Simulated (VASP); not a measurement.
# SnS (F-43m) in VASP: settings compared

The runs below take SnS through single point, with PBE0, PBE.

All numbers are computed with VASP 6.6.1; they aren't measurements. Logs are shortened: lines on timing, memory, paths and dates and some standing lists are left out, and cuts for length are marked.

### 1 Starting point

The structure is cubic, space group F-43m (No. 216). The conventional cell has a = 6.530 Å, b = 6.530 Å, c = 6.530 Å, α = 90.00°, β = 90.00°, γ = 90.00°. Sn (site symmetry -43m) is surrounded by 4 S at 2.83 Å. S (site symmetry -43m) is surrounded by 4 Sn at 2.83 Å.

Measurements of this composition are mostly on another form, of space group No. 62.

### 2 Single point, PBE0

POSCAR

```
SnS
1.0
    0.0000000000      3.2651420000      3.2651420000
    3.2651420000      0.0000000000      3.2651420000
    3.2651420000      3.2651420000      0.0000000000
Sn S
1 1
Direct
    0.0000000000      0.0000000000      0.0000000000
    0.2500000000      0.2500000000      0.2500000000
```

INCAR.step1

```
SYSTEM = SnS
PREC     = Accurate       ! precision mode
ENCUT    = 520            ! plane-wave cutoff, eV
EDIFF    = 1E-5           ! SCF threshold, eV
ISMEAR   = 0              ! smearing method
SIGMA    = 0.01           ! smearing width, eV
LREAL    = .FALSE.        ! projectors in reciprocal space
LASPH    = .TRUE.         ! aspherical terms in the spheres
NELM     = 100            ! most SCF steps
ALGO     = Normal         ! electronic algorithm
ISIF     = 2              ! what is computed and relaxed
LWAVE    = .TRUE.         ! write WAVECAR
NKRED    = 1            
NBANDS   = 18             ! bands
GGA      = PE             ! functional
```

INCAR.step2

```
SYSTEM = SnS
PREC     = Accurate       ! precision mode
ENCUT    = 520            ! plane-wave cutoff, eV
EDIFF    = 1E-6           ! SCF threshold, eV
ISMEAR   = 0              ! smearing method
SIGMA    = 0.01           ! smearing width, eV
LREAL    = .FALSE.        ! projectors in reciprocal space
LASPH    = .TRUE.         ! aspherical terms in the spheres
NELM     = 100            ! most SCF steps
ALGO     = Normal         ! electronic algorithm
ISIF     = 2              ! what is computed and relaxed
LWAVE    = .FALSE.        ! write WAVECAR
LCHARG   = .FALSE.        ! write CHGCAR
GGA      = PE             ! functional
LHFCALC  = .TRUE.         ! exact exchange
AEXX     = 0.25           ! exact-exchange fraction
PRECFOCK = Fast         
NKRED    = 1            
NBANDS   = 18             ! bands
ISTART   = 1
```

KPOINTS

```
regular mesh
0
G
  5 5 5
  0 0 0
```

Potentials or basis: VASP PAW PBE potentials, release 64 (Sn_d, S).

Launch:

```bash
$ cat potpaw_PBE.64/Sn_d/POTCAR potpaw_PBE.64/S/POTCAR > POTCAR
$ cp INCAR.step1 INCAR
$ mpirun -np 1 vasp_std > vasp.out
$ cp INCAR.step2 INCAR
$ mpirun -np 1 vasp_std > vasp.out
```

OUTCAR:

```text
SYSTEM = SnS
   PREC = Accurate
   ENCUT = 520
   EDIFF = 1E-6
   ISMEAR = 0
   LREAL = .FALSE.
   LASPH = .TRUE.
   NELM = 100
   ISIF = 2
   GGA = PE
   LHFCALC = .TRUE.
   AEXX = 0.25
   PRECFOCK = Fast
   NKRED = 1
   ISTART = 1

 Found     10 irreducible k-points:

 Following reciprocal coordinates:
            Coordinates               Weight
  0.000000  0.000000  0.000000      1.000000
  0.200000  0.000000  0.000000      8.000000
  0.400000  0.000000  0.000000      8.000000
  0.200000  0.200000  0.000000      6.000000
  0.400000  0.200000  0.000000     24.000000
 -0.400000  0.200000  0.000000     24.000000
   k-points           NKPTS =     10   k-points in BZ     NKDIM =    125   number of bands    NBANDS=     18
   number of dos      NEDOS =    301   number of ions     NIONS =      2
   total plane-waves  NPLWV =  46656
   dimension x,y,z NGX =    36 NGY =   36 NGZ =   36
   dimension x,y,z NGXF=    72 NGYF=   72 NGZF=   72
   ions per type =               1   1
   NGX,Y,Z   is equivalent  to a cutoff of  12.96, 12.96, 12.96 a.u.
   NGXF,Y,Z  is equivalent  to a cutoff of  25.92, 25.92, 25.92 a.u.
 SYSTEM =  SnS
   PREC   = accura    normal or accurate (medium, high low for compatibility)
   ISTART =      1    job   : 0-new  1-cont  2-samecut
   ICHARG =      0    charge: 1-file 2-atom 10-const
   ISPIN  =      1    spin polarized calculation?
   LNONCOLLINEAR =      F non collinear calculations
   LSORBIT =      F    spin-orbit coupling
   LASPH  =      T    aspherical Exc in radial PAW
   ENCUT  =  520.0 eV  38.22 Ry    6.18 a.u.   8.59  8.59  8.59*2*pi/ulx,y,z
   NELM   =    100;   NELMIN=  2; NELMDL=  0     # of ELM steps
   EDIFF  = 0.1E-05   stopping-criterion for ELM
   LREAL  =      F    real-space projection
   EDIFFG = 0.1E-04   stopping-criterion for IOM
   NSW    =      0    number of steps for IOM
   IBRION =     -1    ionic relax: 0-MD 1-quasi-New 2-CG
   NFREE  =      0    steps in history (QN), initial steepest desc. (CG)
   ISIF   =      2    stress and relaxation
   ISYM   =      3    0-nonsym 1-usesym 2-fastsym
   POTIM  = 0.5000    time-step for ionic-motion
   TEBEG  =    0.0;   TEEND  =   0.0 temperature during run
   PSTRESS=    0.0 pullay stress
   NELECT =      20.0000    total number of electrons
   NUPDOWN=      -1.0000    fix difference up-down
   EMIN   =  10.00;   EMAX   =-10.00  energy-range for DOS
   EFERMI =   0.00;   METHOD = LEGACY
   ISMEAR =     0;   SIGMA  =   0.01  broadening in eV -4-tet -1-fermi 0-gaus
   EFERMI_NEDOS =   21; number of points for ismear=-14 and -15
   IALGO  =     38    algorithm
   IMIX   =      1    mixing-type and parameters
     AMIX     =   0.40;   BMIX     =  1.00
     AMIX_MAG =   1.60;   BMIX_MAG =  1.00
  volume/ion in A,a.u.               =      34.81       234.91
  Fermi-wavevector in a.u.,A,eV,Ry     =   1.080205  2.041291 15.875854  1.166842
  Thomas-Fermi vector in A             =   2.216190
   LORBIT       =      0    0 simple, 1 ext, 2 COOP (PROOUT), +10 PAW based schemes
   GGA     = PE    functional components
   LHFCALC =     T    Hartree Fock is set to
   PRECFOCK=fast      Normal, Fast or Accurate (Low or Medium for compatibility)
   ENCUT4O =  -1.0   cutoff for four orbital integrals eV
   NKREDX  =     1    reduce k-point grid by
   NKREDY  =     1    reduce k-point grid by
   NKREDZ  =     1    reduce k-point grid by
   AEXX    =    0.2500 exact exchange contribution
   HFSCREEN=    0.0000 screening length (either q_TF or 0.3 A-1)
   HFSCREENC=   0.0000 screening length for correlation (either q_TF or 0.3 A-1)
   ENCUTFOCK=  -1.0 apply spherical cutoff to Coloumb kernel
   IVDW    =     0    specifies the selected vdW correction
   LEPSILON=     F    determine dielectric tensor
   LRPA    =     F    only Hartree local field effects (RPA)
 non-spin polarized calculation
 Gauss-broadening in eV      SIGMA  =   0.01
  energy-cutoff  :      520.00
  volume of cell :       69.62
 maximum number of plane-waves:      1895
 NGX is ok and might be reduce to    36
  NGX = 20; NGY = 20; NGZ = 20

 number of electron      19.9999994 magnetization

 Free energy of the ion-electron system (eV)
  ---------------------------------------------------
  ext. energy  EPLUGINS =         0.00000000
  ---------------------------------------------------
  free energy    TOTEN  =       -10.87896793 eV

  energy without entropy =      -10.87896793  energy(sigma->0) =      -10.87896793

 E-fermi :   2.6811     XC(G=0):  -6.2834

 val. band max:        2.5530821420   @ k =  -0.4000   0.4000   0.2000
 cond. band min:       4.1376435761   @ k =   0.4000   0.4000   0.0000
 fundamental gap:      1.5845614341
 Fermi energy:         2.6811079596

 k-point     1 :       0.0000    0.0000    0.0000
  band No.  band energies     occupation
      1     -21.1564      2.00000
      2     -21.1564      2.00000
      3     -21.1564      2.00000
      4     -21.1391      2.00000
      5     -21.1391      2.00000
      6     -11.7569      2.00000
[... 10 lines left out ...]
     17      13.3535      0.00000
     18      13.3535      0.00000

 k-point     2 :       0.2000    0.0000    0.0000
  band No.  band energies     occupation
      1     -21.1574      2.00000
      2     -21.1547      2.00000
      3     -21.1547      2.00000
      4     -21.1390      2.00000
      5     -21.1390      2.00000
      6     -11.5745      2.00000
[... 10 lines left out ...]
     17      12.7316      0.00000
     18      15.4110      0.00000

 k-point     3 :       0.4000    0.0000    0.0000
  band No.  band energies     occupation
      1     -21.1592      2.00000
      2     -21.1526      2.00000
      3     -21.1526      2.00000
      4     -21.1383      2.00000
      5     -21.1383      2.00000
      6     -11.2313      2.00000
[... 10 lines left out ...]
     17      12.8504      0.00000
     18      14.9992      0.00000

 k-point     4 :       0.2000    0.2000    0.0000
  band No.  band energies     occupation
      1     -21.1599      2.00000
      2     -21.1529      2.00000
      3     -21.1529      2.00000
      4     -21.1401      2.00000
      5     -21.1381      2.00000
      6     -11.5125      2.00000
[... 10 lines left out ...]
     17      14.4092      0.00000
     18      14.4092      0.00000

 k-point     5 :       0.4000    0.2000    0.0000
  band No.  band energies     occupation
      1     -21.1614      2.00000
      2     -21.1510      2.00000
      3     -21.1505      2.00000
      4     -21.1403      2.00000
      5     -21.1375      2.00000
      6     -11.2128      2.00000
[... 10 lines left out ...]
     17      13.8987      0.00000
     18      14.9072      0.00000

 k-point     6 :      -0.4000    0.2000    0.0000
  band No.  band energies     occupation
      1     -21.1604      2.00000
      2     -21.1512      2.00000
      3     -21.1504      2.00000
      4     -21.1390      2.00000
      5     -21.1383      2.00000
      6     -11.0808      2.00000
[... 10 lines left out ...]
     17      13.5042      0.00000
     18      15.4509      0.00000

 [... further k-points ...]

------------------------ aborting loop because EDIFF is reached ----------------------------------------

  FORCE on cell =-STRESS in cart. coord.  units (eV):
  Direction    XX          YY          ZZ          XY          YZ          ZX
  --------------------------------------------------------------------------------------
  -------------------------------------------------------------------------------------
  Total       -0.3160049     -0.3160049     -0.3160049      0.0000000      0.0000000     -0.0000000
  in kB       -7.2722399     -7.2722399     -7.2722399      0.0000000      0.0000000     -0.0000000
  external PRESSURE =      -7.2722399 kB  Pullay stress =       0.0000000 kB

 VOLUME and BASIS-vectors are now :
 -----------------------------------------------------------------------------
  energy-cutoff  :      520.00
  volume of cell :       69.62
      direct lattice vectors                 reciprocal lattice vectors
     0.000000000  3.265142000  3.265142000    -0.153132697  0.153132697  0.153132697
     3.265142000  0.000000000  3.265142000     0.153132697 -0.153132697  0.153132697
     3.265142000  3.265142000  0.000000000     0.153132697  0.153132697 -0.153132697

 POSITION                                       TOTAL-FORCE (eV/Angst)
 -----------------------------------------------------------------------------------
      0.00000      0.00000      0.00000         0.000000      0.000000      0.000000
      1.63257      1.63257      1.63257        -0.000000     -0.000000     -0.000000
 -----------------------------------------------------------------------------------
    total drift:                               -0.000002     -0.000002     -0.000002

  FREE ENERGIE OF THE ION-ELECTRON SYSTEM (eV)
  ---------------------------------------------------
  free  energy   TOTEN  =       -10.8789679275 eV

  energy  without entropy=      -10.8789679275  energy(sigma->0) =      -10.87896793
```

Run time: 5 min. Hardware: 1 thread of Intel Xeon 6975P-C (Granite Rapids), shared host; peak memory 0.21 GiB.

The run converged, but some of its settings lie outside the range that counts as converged, so its numbers aren't taken as properties of the crystal.

What came out:

| Item | Value |
| --- | --- |
| Free energy | -10.8790 eV |
| Pressure | -0.7 GPa |
| Band gap on the k mesh | 1.58 eV, indirect (least direct gap 2.00 eV) |

Caveat: the PAW data sets were made with another functional, which shifts forces and pressure a little; spin-orbit coupling is left out, which moves the levels of the heavy elements; an odd mesh through Γ misses points on the zone boundary, where band edges often lie.

### 3 Single point, PBE

INCAR

```
SYSTEM = SnS
PREC = Accurate
ENCUT = 400
EDIFF = 1E-6
ISMEAR = 0
SIGMA = 0.02
LREAL = .FALSE.
LASPH = .TRUE.
NELM = 80
ALGO = Fast
ISIF = 2
LWAVE = .FALSE.
LCHARG = .FALSE.
GGA = PE
NBANDS = 17
```

KPOINTS

```
Automatic mesh
0
G
  4 4 4
  0 0 0
```

POSCAR is that of step 2.

Potentials or basis: VASP PAW PBE potentials, release 64 (Sn_d_GW, S_GW).

Launch:

```bash
$ cat potpaw_PBE.64/Sn_d_GW/POTCAR potpaw_PBE.64/S_GW/POTCAR > POTCAR
$ mpirun -np 1 vasp_std > vasp.out
```

It took 32 s on 1 thread of Intel Xeon Platinum 8259CL at 2.50GHz (Skylake/Cascade Lake), shared host; peak memory 0.16 GiB.

The run converged. Its results:

| Quantity | Value |
| --- | --- |
| Free energy | -8.3194 eV |
| Pressure | -0.3 GPa |
| Band gap on the k mesh | 0.18 eV, indirect (least direct gap 0.75 eV) |

Levels at points of the mesh, in eV from the valence-band top:
| k point | band 7 | band 8 | band 9 | band 10 | band 11 | band 12 | band 13 | band 14 |
| --- | --- | --- | --- | --- | --- | --- | --- | --- |
| (0.00, 0.00, 0.00) | -4.99 | -2.38 | -2.38 | -2.38 | 1.81 | 1.81 | 1.81 | 5.45 |
| (0.50, 0.00, 0.00) | -7.05 | -2.86 | -2.86 | -2.04 | 2.50 | 2.50 | 3.18 | 6.89 |
| (0.50, 0.50, 0.00) | -7.32 | -3.52 | -3.52 | -0.56 | 0.18 | 4.46 | 4.46 | 5.55 |

Caveat: spin-orbit coupling is left out, which moves the levels of the heavy elements.
